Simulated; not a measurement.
## Notes on CdPS3

```
Cd P S
1.0
     3.13672    5.43296    0.00000
    -3.13672    5.43296    0.00000
    -3.13672    1.81098    6.54828
Cd P S
2 2 6
Direct
  0.32910 0.34180 0.98730
  0.67128 0.65744 0.01394
  0.05670 0.88660 0.17000
  0.94240 0.11520 0.82710
  0.76510 0.13620 0.26030
  0.09870 0.50480 0.26030
  0.39650 0.83840 0.26030
  0.23030 0.86480 0.74130
  0.90490 0.48900 0.74130
  0.60610 0.16360 0.74130
```

The numbers come from plane-wave PAW DFT: PBE, no spin polarisation, 420 eV, 6×6×6 Γ-centred k points, fermi-dirac occupations (width 0.1 eV). Nothing was relaxed.

- Stress: The pressure is 0.7 GPa (compression positive), so with the atoms held at these fractions the cell would first expand. The principal stresses 0.3, 0.3, 1.4 GPa differ, so its shape would change too.
- Electronic structure: The gap is 1.75 eV, indirect (the least direct gap found is 2.16 eV).
- Formation energy: -0.41 eV an atom against the elements' usual phases (free molecules for gases, crystals otherwise, with no correction for O₂ or N₂), so it is bound against them; other compounds may still compete. Relaxing would lower it.
- Forces: The largest is on S5 (and as large on other atoms): 0.40 eV/Å, components (0.36, 0.05, -0.15). It makes 8° with the line to a nearest neighbour, P3 at 2.07 Å, pointing towards it.
- Band edges: Within 0.7 eV of the edges, the states project mainly on S p (93 %) below the gap and on Cd s (34 %) and S p (28 %) above it.

Origin: a database entry at a rescaled volume.

The run behind this (10 atoms in its input) took 36 s of wall time on one thread (processor not recorded). The program was a development build.
